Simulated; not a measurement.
Runs of the program on NiPt. It takes space group R-3m (No. 166, trigonal). The conventional cell has a = 2.707 Å, b = 2.707 Å, c = 12.689 Å, α = 90.00°, β = 90.00°, γ = 120.00°. Pt (site symmetry -3m) has 6 Ni at 2.63 Å and 6 Pt at 2.71 Å as nearest neighbours. Around Ni (site symmetry -3m) lie 6 Pt at 2.63 Å and 6 Ni at 2.71 Å. The cell comes from a database or a generator and needn't be the stable form of this composition.

| level | U | gap on the mesh (eV) | pressure (GPa) | moment (μB) |
| --- | --- | --- | --- | --- |
| PBEsol | - | none | -7.2 | 1.03 |
| PBEsol+U | Ni d U = 6 eV, Pt d U = 6 eV | none | (a) | (b) |
| PBEsol+U | Ni d U = 8 eV, Pt d U = 8 eV | none | 8.9 | 1.32 |
| PBEsol+U | Ni d U = 2 eV, Pt d U = 2 eV | none | -4.2 | (c) |
| PBEsol+U | Ni d U = 4 eV, Pt d U = 4 eV | none | -0.2 | 1.18 |

Alike in all rows: task density of states; potentials or basis all-electron LAPW, scalar-relativistic; spin collinear, ferromagnetic start; cell as given; k mesh 11 × 11 × 11; cutoff (eV) 289; smearing fermi-dirac 0.05 eV; basis error allowed 0.001 eV/atom.

Task: Fill in the values left out.

Result: (a) 3.9; (b) 1.20; (c) 1.08.

Caveats: the magnetic state may not be the lowest (some runs); U is the effective U less J, on atomic orbitals that reach past the spheres (some runs); the U is typed as a test and isn't derived for this compound (some runs).

A k mesh can miss the band edges, and the runs leave out spin-orbit coupling on Pt.

A gap of «none» marks a metal or a gap under the smearing width.

Time and hardware: 5 timed runs behind this (inputs of 2 atoms) needed 78 s to 4 min of wall time each (median 2.6 min), on 2 threads of Arm Neoverse V1. Launch command: `dft run input.yaml --threads 2 --pin off --max-ram 6144MiB --backend cpu --events-out ev --progress --plain --runs-dir out`. The hosts were shared, so the times are rough. The program was a development build.
